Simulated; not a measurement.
## One structure, 3 elements: GeS, SnS, PbS

Plane-wave DFT with scalar-relativistic PAW potentials, cutoff 420 eV, Γ-centred meshes chosen by cell and gap, Gaussian smearing with energies taken to zero width. Every cell was relaxed (cell and atoms) in a run of its own, within the symmetry of its start. Functional: PBE+D3(BJ).

All members share space group Cmcm and the same sites; only the element on one set of sites changes (Ge, Sn, Pb). Members needn't be the stable form of their composition. Energies over the elements, where given, are against the elements' standard states in the same functional (H₂, N₂, O₂ and halogens uncorrected, Hg as a solid). The first member:

Space group Cmcm (No. 63). a = 3.832 Å, b = 10.615 Å, c = 3.820 Å, α = 90.00°, β = 90.00°, γ = 90.00°
| atom | site | symmetry | x | y | z |
| --- | --- | --- | --- | --- | --- |
| Ge | 4c | m2m | 0.0000 | 0.1309 | 0.7500 |
| S | 4c | m2m | 0.0000 | 0.3555 | 0.7500 |

```csv
compound,V (Å³/atom),a (Å),b (Å),c (Å),gap on mesh (eV)
GeS,19.42,3.832,10.615,3.820,0.35
PbS,25.52,4.111,11.634,4.268,1.22
```

Task: Predict the member with Sn.

Result: V (Å³/atom) 23.35, a (Å) 4.055, b (Å) 11.345, c (Å) 4.061, gap on mesh (eV) 0.18. Interpolating linearly in period between Ge and Pb would give 22.47 Å³/atom (3.8 % too small) and a gap of 0.78 eV. Over the whole series the volume grows at each step down the group; the gap has no steady trend.

Spin-orbit coupling is left out, which matters for the bands of heavy elements. An atom lies near a switch of its D3 coefficient C6 between reference coordination numbers, so the dispersion energy changes steeply there and can make or shift the minimum. For Tl, Pb and Bi spin-orbit coupling shifts energies too.

Run times: 3 timed runs behind this (PBE+D3(BJ) cell relaxation; inputs of 4 atoms) needed 42 to 90 s of wall time each, on 1 to 4 threads of Arm Neoverse V1 or Arm Neoverse V2. Launch command of the longest: `dft run input.yaml --threads 1 --pin off --max-ram 2560MiB --backend cpu --events-out ev --progress --plain --runs-dir out`. The hosts were shared with other jobs. The program was a development build.
